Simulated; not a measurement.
BW2: the effect of functional

Crystal: BW2.

```
W B
1.0
    -2.78400    2.78400    2.37200
     2.78400   -2.78400    2.37200
     2.78400    2.78400   -2.37200
W B
4 2
Direct
  0.83080 0.66920 0.50000
  0.33080 0.83080 0.16160
  0.16920 0.33080 0.50000
  0.66920 0.16920 0.83840
  0.75000 0.75000 0.00000
  0.25000 0.25000 0.00000
```

Alike in all runs:

- Program: an electronic-structure code
- Task: band structure
- Potentials or basis: built-in PAW
- k mesh: 5 × 5 × 5
- Occupations: fermi-dirac, width 0.05 eV
- Spin: no spin polarisation

| functional | cutoff | pressure (GPa) | largest force (eV/Å) |
| --- | --- | --- | --- |
| LDA | 420 eV (not typed: the program's choice for these potentials) | -9.2 | 0.12 |
| PBEsol | 420 eV (not typed: the program's choice for these potentials) | -3.4 | 0.16 |
| RPBE | 420 eV (not typed: the program's choice for these potentials) | 8.8 | 0.16 |
| revPBE | 420 eV (not typed: the program's choice for these potentials) | ? | ? |
| BLYP | 420 eV (not typed: the program's choice for these potentials) | 15.4 | 0.09 |
| r2SCAN | 500 eV (not typed: the program's choice for these potentials) | 0.2 | 0.14 |

Task: What does the run with functional revPBE give?

Result: Pressure 7.7 GPa; largest force 0.16 eV/Å.

Caveats: the PAW data sets come from PBE, with cores solved anew for the run's functional, which leaves a small shift of forces and pressure.

Runs at the PBE level aren't shown here.

Wall time of the runs with 6 atoms in the input: PBEsol band structure, 12 s; RPBE band structure, 12 s; BLYP band structure, 12 s; LDA band structure, 19 s; revPBE band structure, 19 s; r2SCAN band structure, 25 s. They ran on 2 threads of Arm Neoverse N1. Each time covers all that its run computed. The hosts were shared with other jobs. The program was a development build.
